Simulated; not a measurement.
**CaPb3: enthalpy against pressure**

CaPb3, Pm-3m, a = 4.862 Å. The structure is a COD entry; whether it is the stable form wasn't checked. The program: PBEsol, PAW, 420 eV, Γ-centred 10×10×10 mesh on 4 atoms, Gaussian smearing 0.10 eV; no spin polarisation. Cell and atoms are relaxed at each pressure, and no other structure is tried, so the rows at high pressure may lie past a change of phase. y is the enthalpy over the state at zero pressure; there V0 = 28.724 Å³/atom. The pressures are the targets, met within 0.04 GPa.

```tsv
P (GPa)	y (eV/atom)
-2.0	-0.3673
0.0	0.0000
2.0	0.3509
5.0	0.8538
10.0	?
20.0	3.0974
40.0	5.6966
```

Task: Fit y = c1 P + c2 P² + c3 P³ to the other rows, say what c1 and c2 mean, and predict the missing value.

Result: Least squares on the rows shown. y = 0.17833 P − 0.0014502 P² + 1.3811×10⁻⁵ P³. Since dH/dP = V, c1 is V0: 0.17833 eV/GPa × 160.2 = 28.568 Å³ against 28.724; c2 = −V0/(2B0) gives B0 = 61 GPa, where a Birch–Murnaghan fit to the volumes of the same runs (not shown) gives 44 GPa: a cubic over this range folds the higher terms into c2. Above P = −c2/(3 c3) = 35 GPa the cubic's slope, the volume, would rise with pressure, so the form fails there. At P = 10.0 the fit asked for gives 1.6521 eV/atom. The run gave 1.6440 eV/atom, so the fit is 0.0081 eV/atom too high, 0.13 % of the span of the series, against an rms of 0.0026 eV/atom on the fitted rows. With a term in P⁴ added, a fit to the same known rows predicts 1.6401 eV/atom, a smaller miss on the other side.

Spin–orbit coupling is left out, which can shift energies with elements as heavy as these.

Timing: 7 of the runs behind this (inputs of 4 atoms) needed 33 to 42 s of wall time each (median 38 s), on one thread of Arm Neoverse V2 or Intel Xeon Platinum 8488C (Sapphire Rapids). Among them: PBEsol cell relaxation, 42 s. Launch command: `dft run input.yaml --threads 1 --pin off --max-ram 2560MiB --backend cpu --events-out ev --progress --plain --runs-dir out`. The hosts were shared, so the times are rough. The program was a development build.
